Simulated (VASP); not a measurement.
Set up this calculation in VASP 6.6.1, as the native input.

* Task: single point
* Functional: PBEsol
* Dispersion: D3(BJ)
* Potentials or basis: VASP PAW PBE potentials, release 64 (Er_3, N), 4f in core
* Cutoff: 520 eV
* k mesh: 9 × 9 × 5
* Occupations: gaussian, width 0.1 eV
* Spin: collinear spin, antiferromagnetic start
* Starting moments: [3.0, -3.0, 0.0, 0.0] μB
* Hubbard terms: Er f U = 8 eV
* Supercell matrix: [1, 0, 0, 0, 1, 0, 0, 0, 2]
* Further INCAR settings: ALGO = Normal; EDIFF = 1e-07; NBANDS = 26

The structure of ErN lies in POSCAR:

```
ErN
1.0
    0.0000000000      2.4240500000      2.4240500000
    2.4240500000      0.0000000000      2.4240500000
    4.8481000000      4.8481000000      0.0000000000
Er N
2 2
Direct
    0.0307390000      0.9955740000      0.9888920000
    0.0307390000      0.9955740000      0.4888920000
    0.4679820000      0.5412220000      0.2713095000
    0.4679820000      0.5412220000      0.7713095000
```

The cell isn't the ideal one: atoms moved at random, drawn with an rms of 0.15 Å.

These files were run (other wordings do the same):

INCAR

```
ALGO = Normal ; EDIFF = 1E-7
ENCUT = 520 ; GGA = PS
ISIF = 2 ; ISMEAR = 0
ISPIN = 2 ; IVDW = 12
LASPH = T ; LCHARG = F
LDAU = T ; LDAUJ = 0 0
LDAUL = 3 -1 ; LDAUPRINT = 1
LDAUTYPE = 2 ; LDAUU = 8 0
LMAXMIX = 6 ; LORBIT = 11
LREAL = F ; LWAVE = F
MAGMOM = 3 -3 0 0 ; NBANDS = 26
NELM = 100 ; PREC = Accurate
SIGMA = 0.1
```

KPOINTS

```
k-points
0
Gamma
  9 9 5
```

Potentials or basis: VASP PAW PBE potentials, release 64 (Er_3, N), 4f in core.

The run is started by

```sh
$ cat potpaw_PBE.64/Er_3/POTCAR potpaw_PBE.64/N/POTCAR > POTCAR
$ mpirun -np 1 vasp_std > vasp.out
```

It gave:

```yaml
Pressure: -6.1 GPa
Largest_force: 1.305 eV/Å
Band_gap_on_the_k_mesh: 0.76 eV
Net_moment: 0.00 μB per cell
Valence_electrons_inside_the_program's_atomic_spheres: Er 8.99; N 3.66
Dispersion_energy_per_atom: -0.322 eV
```

Caveat: the magnetic or orbital state may not be the lowest; U is put on an f shell that these potentials keep in the core, so it has next to no effect; the PAW data sets were made with another functional, which shifts forces and pressure a little; spin-orbit coupling is left out, which moves the levels of the heavy elements; an odd mesh through Γ misses points on the zone boundary, where band edges often lie; the 4f electrons are frozen in the core as for a trivalent ion, so they carry no moment and show no levels.

Wall time 8.5 min on 1 thread of Intel(R) Xeon(R) Platinum 8488C (Sapphire Rapids) (shared host), peak memory 0.55 GiB.
